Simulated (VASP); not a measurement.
## VASP 6.6.1 run: ZnCdS$_{2}$

INCAR

```
GGA = PE
NBANDS = 26
EDIFF = 1E-7
PREC = Accurate
LREAL = .FALSE.
LCHARG = .FALSE.
BMIX = 2
NELMIN = 4
NSW = 0
NELECT = 35.5
ISMEAR = -1
NELM = 120
ENCUT = 520
LWAVE = .FALSE.
ISIF = 2
SIGMA = 0.02
LASPH = .TRUE.
IBRION = -1
```

KPOINTS

```
KPOINTS created by Atomic Simulation Environment
0
Gamma
6 6 4
0 0 0
```

POSCAR

```
Zn Cd S
 1.0000000000000000
     3.9570878725964937    0.0000000000000000   -0.0000000000000000
     0.0000000000000000    3.9570878725964937    0.0000000000000000
    -0.0000000000000000    0.0000000000000000    5.7008858472882045
 Zn  Cd  S
   1   1   2
Cartesian
  0.0000000000000000  0.0000000000000000  2.8504429236441027
  1.9785439362982469  1.9785439362982469  0.0000000000000000
  1.9785439362982469  0.0000000000000000  1.5732352372504232
  0.0000000000000000  1.9785439362982469  4.1276506100377821
```

The recommended PBE PAW datasets give the neutral cell 36 valence electrons.

Command

```
mpirun -np 1 vasp_std
```

Task: Predict the outcome of this run.

Result: It converged. Results: pressure -5.5 GPa; largest force 0.05 eV/Å.

OSZICAR

```
N       E                     dE             d eps       ncg     rms          rms(c)
DAV:   1     0.258372874691E+03    0.25837E+03   -0.16387E+04  1560   0.140E+03
DAV:   2     0.709864977953E+01   -0.25127E+03   -0.24009E+03  1624   0.340E+02
DAV:   3    -0.138440709317E+02   -0.20943E+02   -0.20657E+02  1876   0.100E+02
DAV:   4    -0.142588707622E+02   -0.41480E+00   -0.41390E+00  1790   0.138E+01
DAV:   5    -0.142651563466E+02   -0.62856E-02   -0.62848E-02  1874   0.171E+00    0.980E+00
DAV:   6    -0.137353638625E+02    0.52979E+00   -0.87981E-01  1888   0.253E+01    0.712E+00
DAV:   7    -0.135720225206E+02    0.16334E+00   -0.10788E+00  1698   0.866E+00    0.272E+00
DAV:   8    -0.135766575625E+02   -0.46350E-02   -0.12310E-01  1812   0.306E+00    0.971E-01
DAV:   9    -0.135738020918E+02    0.28555E-02   -0.64481E-03  1726   0.663E-01    0.466E-01
DAV:  10    -0.135744429574E+02   -0.64087E-03   -0.43462E-03  1622   0.386E-01    0.185E-01
DAV:  11    -0.135753085662E+02   -0.86561E-03   -0.11926E-03  1632   0.341E-01    0.123E-01
DAV:  12    -0.135754032221E+02   -0.94656E-04   -0.25794E-04  1708   0.187E-01    0.232E-02
DAV:  13    -0.135754819963E+02   -0.78774E-04   -0.11103E-04  1628   0.818E-02    0.215E-02
DAV:  14    -0.135754953631E+02   -0.13367E-04   -0.44002E-05  1626   0.563E-02    0.109E-02
DAV:  15    -0.135754962454E+02   -0.88230E-06   -0.44583E-06  1892   0.199E-02    0.597E-03
DAV:  16    -0.135754960151E+02    0.23033E-06   -0.12986E-06  1842   0.113E-02    0.211E-03
DAV:  17    -0.135754961533E+02   -0.13822E-06   -0.19024E-07  1426   0.386E-03    0.172E-03
DAV:  18    -0.135754962578E+02   -0.10453E-06   -0.77467E-08  1156   0.285E-03    0.101E-03
DAV:  19    -0.135754962919E+02   -0.34071E-07   -0.35450E-08   898   0.190E-03
   1 F= -.13575496E+02 E0= -.13573420E+02  d E =-.415167E-02
```

The cell is charged and sits in a uniform background.

On sound settings PBE gives a gap of 1.45 eV on its mesh and a pressure of 2.0 GPa for the intended cell.

Run time: the VASP run behind this (4 atoms in its input) took 75 s of wall time on one MPI rank of Intel Xeon Platinum 8488C. The host was shared, so the time is rough.
